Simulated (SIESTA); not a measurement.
# TePd: equation of state with PBEsol

TePd:

```
CELL_PARAMETERS angstrom
4.15210 0.00000 0.00000
-2.07605 3.59582 0.00000
0.00000 0.00000 5.67190
ATOMIC_POSITIONS crystal
Te 0.66667 0.33333 0.75000
Te 0.33333 0.66667 0.25000
Pd 0.00000 0.00000 0.50000
Pd 0.00000 0.00000 0.00000
```

```
Program             : SIESTA 5.4.2
Task                : equation of state
Functional          : PBEsol
Potentials or basis : PseudoDojo 0.4 standard (PBEsol files)
Basis               : DZP (energy shift 0.003 Ry; two zetas on semicore shells)
Grid cutoff         : 800 Ry
Energy shift        : 0.003 Ry
k mesh              : 7 × 7 × 5
Occupations         : fermi-dirac, width 0.05 eV
Spin                : no spin polarisation
```

| Property | Result |
| --- | --- |
| Equilibrium volume | 21.47 Å³/atom |
| Bulk modulus at fixed shape and positions | 116 GPa |
| Pressure derivative of the bulk modulus | 4.7 (rough: it moves with the points fitted) |

Energy against volume, from the lowest point:
```csv
volume (Å³/atom),energy (meV/atom)
19.900,47.68
20.324,24.14
20.747,9.16
21.171,1.47
21.594,0.00
22.018,4.65
22.441,14.57
```

All runs of the series together: 11 min on 1 thread of Arm Neoverse V1, with other jobs on the host.

Caveat: the cell was scaled at fixed shape and fractional positions, which overstates the stiffness of a crystal with free parameters, most of all of layers and chains; the basis of atomic orbitals isn't converged, which shifts pressures, moduli and gaps. The run has no spin-orbit coupling, so splittings on Te are missing.
